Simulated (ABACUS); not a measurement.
# HgS (F-43m) in ABACUS: single point with r2SCAN

Aim: the single point of HgS with r2SCAN.

All numbers are computed with ABACUS 3.10.1; they aren't measurements. Logs are shortened: lines on timing, memory, paths and dates and some standing lists are left out, and cuts for length are marked.

## Step 1: Starting point

The structure is cubic, space group F-43m (No. 216). Conventional cell: a = 5.852 Å, b = 5.852 Å, c = 5.852 Å, α = 90.00°, β = 90.00°, γ = 90.00°. Hg (site symmetry -43m) has 4 S at 2.53 Å as nearest neighbours. S (site symmetry -43m) has 4 Hg at 2.53 Å as nearest neighbours.

Measurements of this composition are mostly on another form, of space group No. 152.

## Step 2: Single point, r2SCAN

File INPUT:

```
INPUT_PARAMETERS
suffix              HgS
calculation         scf
basis_type          lcao
pseudo_dir          ./
orbital_dir         ./
symmetry            1
dft_functional      MGGA_X_R2SCAN+MGGA_C_R2SCAN
ecutwfc             100
pseudo_rcut         10
nspin               1
nbands              23
ks_solver           genelpa
smearing_method     fd
smearing_sigma      0.00367493
scf_thr             1e-07
scf_nmax            100
mixing_type         broyden
mixing_beta         0.7
cal_force           1
cal_stress          1
mixing_tau          1
out_mul             1
out_chg             1
out_pot             2
out_elf             1
```

File STRU:

```
ATOMIC_SPECIES
Hg 200.5920 Hg_ONCV_PBE-1.2.upf
S 32.0600 S_ONCV_PBE-1.2.upf

NUMERICAL_ORBITAL
Hg_confined-atom_7au_3s2p2d1f.orb
S_confined-atom_7au_2s2p1d.orb

LATTICE_CONSTANT
1.8897261246

LATTICE_VECTORS
0.0000000000 2.9258500000 2.9258500000
2.9258500000 0.0000000000 2.9258500000
2.9258500000 2.9258500000 0.0000000000

ATOMIC_POSITIONS
Direct

Hg
0.0
1
0.0000000000 0.0000000000 0.0000000000 1 1 1

S
0.0
1
0.7500000000 0.7500000000 0.7500000000 1 1 1
```

File KPT:

```
K_POINTS
0
Gamma
6 6 6 0 0 0
```

Potentials or basis: SG15 ONCV 1.2 PBE, DZP LCAO (the cutoffs set its grid).

Started as:

```bash
OMP_NUM_THREADS=1 mpirun -np 4 abacus > log
```

running log:

```text
ABACUS v3.10.1

               Atomic-orbital Based Ab-initio Computation at UStc

 ------------------------------------------------------------------------------------

 READING GENERAL INFORMATION
                           global_out_dir = OUT.HgS/
                           global_in_card = INPUT
                               pseudo_dir = ./
                              orbital_dir = ./
                                    DSIZE = 4
                                    GSIZE = 1

 READING UNITCELL INFORMATION
                                    ntype = 2
                  lattice constant (Bohr) = 1.88973
              lattice constant (Angstrom) = 1

 READING ATOM TYPE 1
                               atom label = Hg
                      L=0, number of zeta = 3
                      L=1, number of zeta = 2
                      L=2, number of zeta = 2
                      L=3, number of zeta = 1
             number of atom for this type = 1

 READING ATOM TYPE 2
                               atom label = S
                      L=0, number of zeta = 2
                      L=1, number of zeta = 2
                      L=2, number of zeta = 1
             number of atom for this type = 1

                        TOTAL ATOM NUMBER = 2
DIRECT COORDINATES
    atom                   x                   y                   z     mag                  vx                  vy                  vz
taud_Hg1            0.0000000000        0.0000000000        0.0000000000  0.0000        0.0000000000        0.0000000000        0.0000000000
taud_S1            0.7500000000        0.7500000000        0.7500000000  0.0000        0.0000000000        0.0000000000        0.0000000000

                          Volume (Bohr^3) = 338.051
                             Volume (A^3) = 50.094

 Lattice vectors: (Cartesian coordinate: in unit of a_0)
                   +0            +2.92585            +2.92585
             +2.92585                  +0            +2.92585
             +2.92585            +2.92585                  +0
 Reciprocal vectors: (Cartesian coordinate: in unit of 2 pi/a_0)
            -0.170891           +0.170891           +0.170891
            +0.170891           -0.170891           +0.170891
            +0.170891           +0.170891           -0.170891
 The esolver type has been set to : ksdft_lcao

                PAO radial cut off (Bohr) = 10

 Read in pseudopotential file is Hg_ONCV_PBE-1.2.upf
                     pseudopotential type = NC
          exchange-correlation functional = PBE
                 nonlocal core correction = 0
                        valence electrons = 20
                                     lmax = 3
                           number of zeta = 0
                     number of projectors = 8
                           L of projector = 0
                           L of projector = 0
                           L of projector = 1
                           L of projector = 1
                           L of projector = 2
                           L of projector = 2
                           L of projector = 3
                           L of projector = 3
 XC functional updated to : MGGA_X_R2SCAN+MGGA_C_R2SCAN
          exchange-correlation functional = MGGA_X_R2SCAN+MGGA_C_R2SCAN
                PAO radial cut off (Bohr) = 10

 Read in pseudopotential file is S_ONCV_PBE-1.2.upf
                     pseudopotential type = NC
          exchange-correlation functional = PBE
                 nonlocal core correction = 0
                        valence electrons = 6
                                     lmax = 1
                           number of zeta = 0
                     number of projectors = 4
                           L of projector = 0
                           L of projector = 0
                           L of projector = 1
                           L of projector = 1
 XC functional updated to : MGGA_X_R2SCAN+MGGA_C_R2SCAN
          exchange-correlation functional = MGGA_X_R2SCAN+MGGA_C_R2SCAN
     initial pseudo atomic orbital number = 0

 SETUP THE ELECTRONS NUMBER
            electron number of element Hg = 20
      total electron number of element Hg = 20
             electron number of element S = 6
       total electron number of element S = 6
            AUTOSET number of electrons:  = 26
                           occupied bands = 13
                                   NLOCAL = 39
                                   NBANDS = 23
                                   NBANDS = 23
                                   NLOCAL = 39

%%%%%%%%%%%%%%%%%%%%%%%%%%%%%%%%%%%%%%%%%%%%%%%%%%%%%%%%%%%%%%%%%%%%%%%%%%%%%%%%%%%%%%%%%%%%%%%%%%%%%%%%%%
 Warning: the number of valence electrons in pseudopotential > 12 for Hg: [Xe] 4f14 5d10 6s2
 Pseudopotentials with additional electrons can yield (more) accurate outcomes, but may be less efficient.
 If you're confident that your chosen pseudopotential is appropriate, you can safely ignore this warning.
[... 86 lines left out ...]
                                    ibrav = 2
                       right hand lattice = 1
(for k-lattice: )
                             BRAVAIS TYPE = 2
                     BRAVAIS LATTICE NAME = 02. Cubic I (body-centered)
                                    ibrav = 2
                       right hand lattice = 1
                        ROTATION MATRICES = 48
                               nkstot_ibz = 16
K-POINTS REDUCTION ACCORDING TO SYMMETRY
     IBZ    DIRECT_X    DIRECT_Y    DIRECT_Z  WEIGHT  ibz2bz
       1  0.00000000  0.00000000  0.00000000  0.0046       0
       2  0.16666667  0.16666667  0.16666667  0.0370       1
       3  0.33333333  0.33333333  0.33333333  0.0370       2
       4  0.50000000  0.50000000  0.50000000  0.0185       3
       5  0.16666667  0.16666667  0.00000000  0.0278       7
       6  0.33333333  0.33333333  0.16666667  0.1111       8
[... 8 lines left out ...]
      15  0.50000000  0.33333333 -0.33333333  0.1111      52
      16  0.50000000  0.33333333 -0.16666667  0.0556      58

                               nkstot now = 16
[... K-POINTS DIRECT COORDINATES: 16 rows ...]

           k-point number in this process = 16
       minimum distributed K point number = 16
[... stars of the k points ...]

[... K-POINTS CARTESIAN COORDINATES: 16 rows ...]

[... K-POINTS DIRECT COORDINATES: 16 rows ...]

 SETUP PLANE WAVES FOR WAVE FUNCTIONS
     energy cutoff for wavefunc (unit:Ry) = 100
              fft grid for wave functions = [ 50, 50, 50 ]
                    number of plane waves = 7119
                         number of sticks = 499

 PARALLEL PW FOR WAVE FUNCTIONS
     PROC   COLUMNS(POT)             PW
        1            125           1781
        2            124           1779
        3            124           1779
        4            126           1780
 --------------- sum -------------------
        4            499           7119

 SET NONLOCAL PSEUDOPOTENTIAL PROJECTORS
 SET NONLOCAL PSEUDOPOTENTIAL PROJECTORS
 max number of nonlocal projetors among all species is 8

 -------------------------------------------
 SELF-CONSISTENT
 -------------------------------------------

 SETUP SEARCHING RADIUS FOR PROGRAM TO SEARCH ADJACENT ATOMS
                  longest orb rcut (Bohr) = 7
   longest nonlocal projector rcut (Bohr) = 3.3
                     search radius (Bohr) = 20.6
              searching radius is (Bohr)) = 20.6
         searching radius unit is (Bohr)) = 1.89
                         PeriodicBoundary = 1
                        Radius(unit:lat0) = 10.9
                                   glayer = [ 5, 5, 5 ]
                             glayer_minus = [ 4, 4, 4 ]

Find the coordinate range of the input atom(unit:lat0).
                                  min_tau = [ -23.4, -23.4, -23.4 ]
                                  max_tau = [ 27.8, 27.8, 27.8 ]
                                BoxNumber = [ 9, 9, 9 ]

 SETUP EXTENDED REAL SPACE GRID FOR GRID INTEGRATION
                          real space grid = [ 50, 50, 50 ]
                 big cell numbers in grid = [ 10, 10, 10 ]
             meshcell numbers in big cell = [ 5, 5, 5 ]
                        extended fft grid = [ 11, 11, 11 ]
                dimension of extened grid = [ 33, 33, 33 ]
                            UnitCellTotal = 125
              Atom number in sub-FFT-grid = 2
    Local orbitals number in sub-FFT-grid = 39
                                ParaV.nnr = 29598
                                 init_chg = atomic

 LCAO ALGORITHM --------------- ION=   1  ELEC=   1--------------------------------

 Density error is 0.042383450645
----------------------------------------------------------
     Energy           Rydberg                 eV
----------------------------------------------------------
 E_KohnSham     -330.7085569825      -4499.5207523195
 E_Harris       -333.3658250269      -4535.6747388369
 E_Fermi        0.5716128419         7.7771917003
----------------------------------------------------------
[... 91 lines left out ...]
 Density error is 3.45923174527e-08
----------------------------------------------------------
     Energy           Rydberg                 eV
----------------------------------------------------------
 E_KohnSham     -330.7641615352      -4500.2772910706
 E_KS(sigma->0) -330.7641245049      -4500.2767872487
 E_Harris       -330.7641629896      -4500.2773108587
 E_band         -38.3119407657       -521.2606958516
 E_one_elec     -206.7136371927      -2812.4833201261
 E_Hartree      106.2045309029       1444.9867736966
 E_xc           -32.0778582300       -436.4416515646
 E_Ewald        -198.1771229549      -2696.3380854327
 E_entropy(-TS) -0.0000740604        -0.0010076438
 E_descf        0.0000000000         0.0000000000
 E_exx          0.0000000000         0.0000000000
 E_Fermi        0.5982897650         8.1401498584
----------------------------------------------------------

 charge density convergence is achieved
 final etot is -4500.2772911 eV
 EFERMI = 8.1401498584 eV
The vacuum level is 11.789674378 eV

 STATE ENERGY(eV) AND OCCUPATIONS    NSPIN == 1
 1/16 kpoint (Cartesian) = 0.0000 0.0000 0.0000 (1446 pws)
       1       -109.242     0.00925926
       2       -56.5663     0.00925926
       3       -56.5663     0.00925926
       4       -56.5663     0.00925926
       5       -5.86129     0.00925926
       6       0.738811     0.00925926
[... 140 lines left out ...]
      22        25.9111        0.00000
      23        26.4094        0.00000

[... levels at 10 further k points ...]

 correction force for each atom along direction 1 is -0.0242946
 correction force for each atom along direction 2 is -0.0148286
 correction force for each atom along direction 3 is -0.0409532
------------------------------------------------------------------------------------------
 TOTAL-FORCE (eV/Angstrom)
------------------------------------------------------------------------------------------
                       Hg1         0.0000000000         0.0000000000         0.0000000000
                        S1         0.0000000000         0.0000000000         0.0000000000
------------------------------------------------------------------------------------------

----------------------------------------------------------------
 TOTAL-STRESS (KBAR)
----------------------------------------------------------------
        31.1888726074         0.0000000000        -0.0000000000
         0.0000000000        31.1888726074        -0.0000000000
        -0.0000000000         0.0000000000        31.1888726074
----------------------------------------------------------------
 TOTAL-PRESSURE: 31.188873 KBAR

 --------------------------------------------
 !FINAL_ETOT_IS -4500.2772910705944014 eV
 --------------------------------------------
```

Wall time 20 s (4 MPI ranks of Intel Xeon Platinum 8259CL at 2.50GHz (Skylake/Cascade Lake), shared host); peak memory 0.44 GiB.

Results:

```
Free energy            : -4500.2773 eV
Pressure               : 3.1 GPa
Band gap on the k mesh : none (metal or under the smearing width)
Mulliken charges       : Hg +0.45; S -0.45 e
```

Caveat: the atomic orbitals were generated for these runs and aren't a published set; Mulliken charges move with the basis; the potentials were made for another functional, which shifts forces and pressure; the basis of atomic orbitals isn't converged, which shifts pressures, moduli and gaps. Spin-orbit coupling is left out, which matters for the levels of Hg.
